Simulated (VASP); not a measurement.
# TiSe2 (P-3m1) in VASP: further runs

The runs below take TiSe2 through electron localisation function, single point, relaxation of cell and atoms, with TPSS+D3, PBE, RPBE+D3, RPBE+D3(BJ).

The COD entry that gives the cell may itself be a prediction, so a difference from it is no test against experiment.

All numbers are computed with VASP 6.6.1; they aren't measurements. Logs are shortened: lines on timing, memory, paths and dates and some standing lists are left out, and cuts for length are marked.

### 1 Starting point

Symmetry: P-3m1, No. 164, trigonal system. The conventional cell has a = 3.536 Å, b = 3.536 Å, c = 6.004 Å, α = 90.00°, β = 90.00°, γ = 120.00°. Se (site symmetry 3m) is surrounded by 3 Ti at 2.55 Å. Ti (site symmetry -3m) has 6 Se at 2.55 Å as nearest neighbours.

### 2 Electron localisation function, TPSS+D3

File INCAR:

```
PREC     = Accurate       # precision mode
ENCUT    = 550            # plane-wave cutoff, eV
EDIFF    = 1E-7           # SCF threshold, eV
ISMEAR   = 1              # smearing method
SIGMA    = 0.1            # smearing width, eV
LREAL    = F              # projectors in reciprocal space
LASPH    = T              # aspherical terms in the spheres
NELM     = 80             # most SCF steps
ALGO     = Fast           # electronic algorithm
ISIF     = 2              # what is computed and relaxed
LWAVE    = F              # write WAVECAR
LCHARG   = T              # write CHGCAR
METAGGA  = TPSS           # meta-GGA
LMIXTAU  = T            
IVDW     = 11             # dispersion correction
LELF     = T              # ELF
```

File TiSe2.cif:

```cif
data_TiSe2
_cell_length_a 3.53600000
_cell_length_b 3.53600000
_cell_length_c 6.00400000
_cell_angle_alpha 90.00000000
_cell_angle_beta 90.00000000
_cell_angle_gamma 120.00000000
_space_group_name_H-M_alt 'P-3m1'
_space_group_name_Hall '-P 3 2"'
_space_group_IT_number 164
loop_
_space_group_symop_operation_xyz
'x,y,z'
'-x,-y,-z'
'-y,x-y,z'
'y,-x+y,-z'
'-x+y,-x,z'
'x-y,x,-z'
'y,x,-z'
'-y,-x,z'
'x-y,-y,-z'
'-x+y,y,z'
'-x,-x+y,-z'
'x,x-y,z'
loop_
_atom_site_label
_atom_site_type_symbol
_atom_site_symmetry_multiplicity
_atom_site_Wyckoff_symbol
_atom_site_fract_x
_atom_site_fract_y
_atom_site_fract_z
_atom_site_occupancy
Se1 Se 2 d 0.6666666667 0.3333333333 0.7448000000 1
Ti1 Ti 1 a 0.0000000000 0.0000000000 0.0000000000 1
```

File KPOINTS:

```
Automatic mesh
0
Gamma
  9 9 5
```

File POSCAR:

```
Se Ti
 1.0000000000000000
     3.5360000000000000    0.0000000000000000    0.0000000000000000
    -1.7679999999999991    3.0622658277817751    0.0000000000000000
     0.0000000000000000    0.0000000000000000    6.0039999999999996
 Se  Ti 
   2   1
Cartesian
  1.7680000001768004  1.0207552758251828  4.4717791999999994
 -0.0000000001767994  2.0415105519565926  1.5322207999999997
  0.0000000000000000  0.0000000000000000  0.0000000000000000
```

Potentials or basis: VASP PAW PBE potentials, release 64 (Se_GW, Ti_sv_GW).

Started as:

```console
$ ase convert -i cif -o vasp TiSe2.cif POSCAR
$ cat potpaw_PBE.64/Se_GW/POTCAR potpaw_PBE.64/Ti_sv_GW/POTCAR > POTCAR
$ mpirun -np 1 vasp_std > vasp.out
```

OUTCAR:

```text
PREC = Accurate
   ENCUT = 550
   EDIFF = 1E-7
   ISMEAR = 1
   LREAL = F
   LASPH = T
   NELM = 80
   ISIF = 2
   METAGGA = TPSS
   IVDW = 11
 IVDW          = 11

 ion  position               nearest neighbor table
   1  0.667  0.333  0.745-   3 2.55   3 2.55   3 2.55
   2  0.333  0.667  0.255-   3 2.55   3 2.55   3 2.55
   3  0.000  0.000  0.000-   1 2.55   2 2.55   1 2.55   2 2.55   1 2.55   2 2.55

  LATTYP: Found a hexagonal cell.
 ALAT       =     3.5360000000
 C/A-ratio  =     1.6979638009

  Lattice vectors:

 A1 = (   3.5360000000,   0.0000000000,   0.0000000000)
 A2 = (  -1.7680000000,   3.0622658278,   0.0000000000)
 A3 = (   0.0000000000,   0.0000000000,   6.0040000000)

Analysis of symmetry for initial positions (statically):
=====================================================================
 Subroutine PRICEL returns:
 Original cell was already a primitive cell.

 Routine SETGRP: Setting up the symmetry group for a
 hexagonal supercell.

 Subroutine GETGRP returns: Found 12 space group operations
 (whereof 12 operations were pure point group operations)
 out of a pool of 24 trial point group operations.

The static configuration has the point symmetry D_3d.

Analysis of symmetry for dynamics (positions and initial velocities):
=====================================================================
 Subroutine PRICEL returns:
 Original cell was already a primitive cell.

 Routine SETGRP: Setting up the symmetry group for a
 hexagonal supercell.

 Subroutine GETGRP returns: Found 12 space group operations
 (whereof 12 operations were pure point group operations)
 out of a pool of 24 trial point group operations.

The dynamic configuration has the point symmetry D_3d.

 Subroutine INISYM returns: Found 12 space group operations
 (whereof 12 operations are pure point group operations),
 and found     1 'primitive' translations

----------------------------------------------------------------------------------------

                                     Primitive cell

  volume of cell :      65.0123

  direct lattice vectors                    reciprocal lattice vectors
     3.536000000  0.000000000  0.000000000     0.282805430  0.163277791  0.000000000
    -1.768000000  3.062265828  0.000000000     0.000000000  0.326555582  0.000000000
     0.000000000  0.000000000  6.004000000     0.000000000  0.000000000  0.166555630

  length of vectors
     3.536000000  3.536000000  6.004000000     0.326555582  0.326555582  0.166555630

  position of ions in fractional coordinates (direct lattice)
     0.666666667  0.333333333  0.744800000
     0.333333333  0.666666667  0.255200000
     0.000000000  0.000000000  0.000000000

  ion indices of the primitive-cell ions
   primitive index   ion index
                 1           1
                 2           2
                 3           3

----------------------------------------------------------------------------------------

 KPOINTS: Automatic mesh

Automatic generation of k-mesh.
 Grid dimensions read from file:
 generate k-points for:    9    9    5

 Generating k-lattice:

  Cartesian coordinates                     Fractional coordinates (reciprocal lattice)
     0.031422826  0.018141977  0.000000000     0.111111111 -0.000000000  0.000000000
     0.000000000  0.036283954  0.000000000     0.000000000  0.111111111  0.000000000
     0.000000000  0.000000000  0.033311126     0.000000000  0.000000000  0.200000000

  Length of vectors
     0.036283954  0.036283954  0.033311126

  Shift w.r.t. Gamma in fractional coordinates (k-lattice)
     0.000000000  0.000000000  0.000000000

 Subroutine IBZKPT returns following result:
 ===========================================

 Found     50 irreducible k-points:

 Following reciprocal coordinates:
            Coordinates               Weight
  0.000000  0.000000  0.000000      1.000000
  0.111111 -0.000000  0.000000      6.000000
  0.222222  0.000000  0.000000      6.000000
  0.333333  0.000000  0.000000      6.000000
  0.444444  0.000000  0.000000      6.000000
  0.111111  0.111111  0.000000      6.000000
[... 16 lines left out ...]
  0.222222  0.111111  0.200000     12.000000
 -0.111111  0.333333  0.200000     12.000000
 [... further k-points ...]
   k-points           NKPTS =     50   k-points in BZ     NKDIM =     50   number of bands    NBANDS=     16
   number of dos      NEDOS =    301   number of ions     NIONS =      3
   total plane-waves  NPLWV =  37632
   dimension x,y,z NGX =    28 NGY =   28 NGZ =   48
   dimension x,y,z NGXF=    56 NGYF=   56 NGZF=   96
   ions per type =               2   1
   NGX,Y,Z   is equivalent  to a cutoff of  13.16, 13.16, 13.29 a.u.
   NGXF,Y,Z  is equivalent  to a cutoff of  26.33, 26.33, 26.58 a.u.
 SYSTEM =  unknown system
   PREC   = accura    normal or accurate (medium, high low for compatibility)
   ISTART =      0    job   : 0-new  1-cont  2-samecut
   ICHARG =      2    charge: 1-file 2-atom 10-const
   ISPIN  =      1    spin polarized calculation?
   LNONCOLLINEAR =      F non collinear calculations
   LSORBIT =      F    spin-orbit coupling
   LASPH  =      T    aspherical Exc in radial PAW
   ENCUT  =  550.0 eV  40.42 Ry    6.36 a.u.   6.76  6.76 11.48*2*pi/ulx,y,z
   NELM   =     80;   NELMIN=  2; NELMDL= -5     # of ELM steps
   EDIFF  = 0.1E-06   stopping-criterion for ELM
   LREAL  =      F    real-space projection
   EDIFFG = 0.1E-05   stopping-criterion for IOM
   NSW    =      0    number of steps for IOM
   IBRION =     -1    ionic relax: 0-MD 1-quasi-New 2-CG
   NFREE  =      0    steps in history (QN), initial steepest desc. (CG)
   ISIF   =      2    stress and relaxation
   ISYM   =      2    0-nonsym 1-usesym 2-fastsym
   POTIM  = 0.5000    time-step for ionic-motion
   TEBEG  =    0.0;   TEEND  =   0.0 temperature during run
   PSTRESS=    0.0 pullay stress
   NELECT =      24.0000    total number of electrons
   NUPDOWN=      -1.0000    fix difference up-down
   EMIN   =  10.00;   EMAX   =-10.00  energy-range for DOS
   EFERMI =   0.00;   METHOD = LEGACY
   ISMEAR =     1;   SIGMA  =   0.10  broadening in eV -4-tet -1-fermi 0-gaus
   EFERMI_NEDOS =   21; number of points for ismear=-14 and -15
   IALGO  =     68    algorithm
   IMIX   =      4    mixing-type and parameters
     AMIX     =   0.40;   BMIX     =  1.00
     AMIX_MAG =   1.60;   BMIX_MAG =  1.00
  volume/ion in A,a.u.               =      21.67       146.24
  Fermi-wavevector in a.u.,A,eV,Ry     =   1.174393  2.219280 18.765127  1.379198
  Thomas-Fermi vector in A             =   2.310790
   LORBIT       =      0    0 simple, 1 ext, 2 COOP (PROOUT), +10 PAW based schemes
   METAGGA = TPSS    functional components
   LHFCALC =     F    Hartree Fock is set to
   AEXX    =    0.0000 exact exchange contribution
   IVDW    =    11    specifies the selected vdW correction
   LEPSILON=     F    determine dielectric tensor
   LRPA    =     F    only Hartree local field effects (RPA)
 non-spin polarized calculation
 RMM-DIIS sequential band-by-band and
 Methfessel and Paxton  Order N= 1 SIGMA  =   0.10
  energy-cutoff  :      550.00
  volume of cell :       65.01
 maximum number of plane-waves:      1917
 NGX is ok and might be reduce to    28
   NGX = 13   NGY = 13   NGZ = 23

 number of electron      23.9999996 magnetization

 Free energy of the ion-electron system (eV)
  ---------------------------------------------------
  ext. energy  EPLUGINS =         0.00000000
  ---------------------------------------------------
  free energy    TOTEN  =       -44.02150476 eV

  energy without entropy =      -44.02084767  energy(sigma->0) =      -44.02128573

 E-fermi :   4.7625     XC(G=0): -10.2331

 val. band max:        4.7150656847   @ k =   0.4444   0.0000   0.4000
 cond. band min:       4.7701924214   @ k =   0.0000   0.4444   0.2000
 fundamental gap:      0.0551267367
 Fermi energy:         4.7624534368

 k-point     1 :       0.0000    0.0000    0.0000
  band No.  band energies     occupation
      1     -53.8988      2.00000
      2     -29.6382      2.00000
      3     -29.6265      2.00000
      4     -29.6265      2.00000
      5      -9.4695      2.00000
      6      -8.0165      2.00000
[... 8 lines left out ...]
     15       5.4285     -0.00000
     16      10.4268      0.00000

 k-point     2 :       0.1111   -0.0000    0.0000
  band No.  band energies     occupation
      1     -53.8979      2.00000
      2     -29.6368      2.00000
      3     -29.6357      2.00000
      4     -29.6288      2.00000
      5      -9.3348      2.00000
      6      -7.9705      2.00000
[... 8 lines left out ...]
     15       5.8054     -0.00000
     16       7.7338      0.00000

 k-point     3 :       0.2222    0.0000    0.0000
  band No.  band energies     occupation
      1     -53.8958      2.00000
      2     -29.6625      2.00000
      3     -29.6346      2.00000
      4     -29.6301      2.00000
      5      -8.9609      2.00000
      6      -7.8545      2.00000
[... 8 lines left out ...]
     15       6.0933     -0.00000
     16       7.7913      0.00000

 k-point     4 :       0.3333    0.0000    0.0000
  band No.  band energies     occupation
      1     -53.8934      2.00000
      2     -29.6918      2.00000
      3     -29.6413      2.00000
      4     -29.6235      2.00000
      5      -8.4480      2.00000
      6      -7.7369      2.00000
[... 8 lines left out ...]
     15       6.3679     -0.00000
     16       8.0479      0.00000
[... 324 lines left out ...]
 k-point    22 :       0.1111    0.1111    0.2000
  band No.  band energies     occupation
      1     -53.8965      2.00000
      2     -29.6538      2.00000
      3     -29.6343      2.00000
      4     -29.6315      2.00000
      5      -8.9940      2.00000
      6      -8.0187      2.00000
[... 8 lines left out ...]
     15       6.3045     -0.00000
     16       7.6880      0.00000

 k-point    23 :       0.2222    0.1111    0.2000
  band No.  band energies     occupation
      1     -53.8942      2.00000
      2     -29.6792      2.00000
      3     -29.6423      2.00000
      4     -29.6256      2.00000
      5      -8.5510      2.00000
      6      -7.8777      2.00000
[... 8 lines left out ...]
     15       6.3551     -0.00000
     16       7.6555      0.00000

 k-point    24 :      -0.1111    0.3333    0.2000
  band No.  band energies     occupation
      1     -53.8942      2.00000
      2     -29.6792      2.00000
      3     -29.6423      2.00000
      4     -29.6256      2.00000
      5      -8.5770      2.00000
      6      -7.8411      2.00000
[... 8 lines left out ...]
     15       6.5475     -0.00000
     16       7.2215      0.00000

 [... further k-points ...]

------------------------ aborting loop because EDIFF is reached ----------------------------------------

 Edisp (eV)   -1.02349

 E8    (eV) :    -0.6571

  FORCE on cell =-STRESS in cart. coord.  units (eV):
  Direction    XX          YY          ZZ          XY          YZ          ZX
  --------------------------------------------------------------------------------------
  -------------------------------------------------------------------------------------
  Total      -0.56427    -0.56427    -0.43515     0.00000     0.00000     0.00000
  in kB     -13.90596   -13.90596   -10.72397     0.00000     0.00000     0.00000
  external pressure =      -12.85 kB  Pullay stress =        0.00 kB

 VOLUME and BASIS-vectors are now :
 -----------------------------------------------------------------------------
  energy-cutoff  :      550.00
  volume of cell :       65.01
      direct lattice vectors                 reciprocal lattice vectors
     3.536000000  0.000000000  0.000000000     0.282805430  0.163277791  0.000000000
    -1.768000000  3.062265828  0.000000000     0.000000000  0.326555582  0.000000000
     0.000000000  0.000000000  6.004000000     0.000000000  0.000000000  0.166555630

 POSITION                                       TOTAL-FORCE (eV/Angst)
 -----------------------------------------------------------------------------------
      1.76800      1.02076      4.47178         0.000000     -0.000000     -0.118179
     -0.00000      2.04151      1.53222        -0.000000      0.000000      0.118179
      0.00000      0.00000      0.00000         0.000000      0.000000      0.000000
 -----------------------------------------------------------------------------------
    total drift:                                0.000000     -0.000000     -0.000000

  FREE ENERGIE OF THE ION-ELECTRON SYSTEM (eV)
  ---------------------------------------------------
  free  energy   TOTEN  =       -45.0449969214 eV

  energy  without entropy=      -45.0443398293  energy(sigma->0) =      -45.04477789
```

It took 8.5 min on 1 thread of Intel Xeon Platinum 8488C (Sapphire Rapids), shared host; peak memory 0.26 GiB.

Results:

```
Free energy                : -45.0450 eV
Pressure                   : -1.3 GPa
Largest force              : 0.118 eV/Å
Band gap on the k mesh     : none (metal or under the smearing width)
Dispersion energy per atom : -0.341 eV
```

Forces in eV/Å, atoms in the order of the input:
```
Se   0.000  0.000 -0.118
Se   0.000  0.000  0.118
Ti   0.000  0.000  0.000
```

Stress tensor (GPa, compression positive):
```
-1.39  0.00  0.00
 0.00 -1.39  0.00
 0.00  0.00 -1.07
```

Caveat: the PAW data sets were made with another functional, which shifts forces and pressure a little.

[end of part 1 of 3]
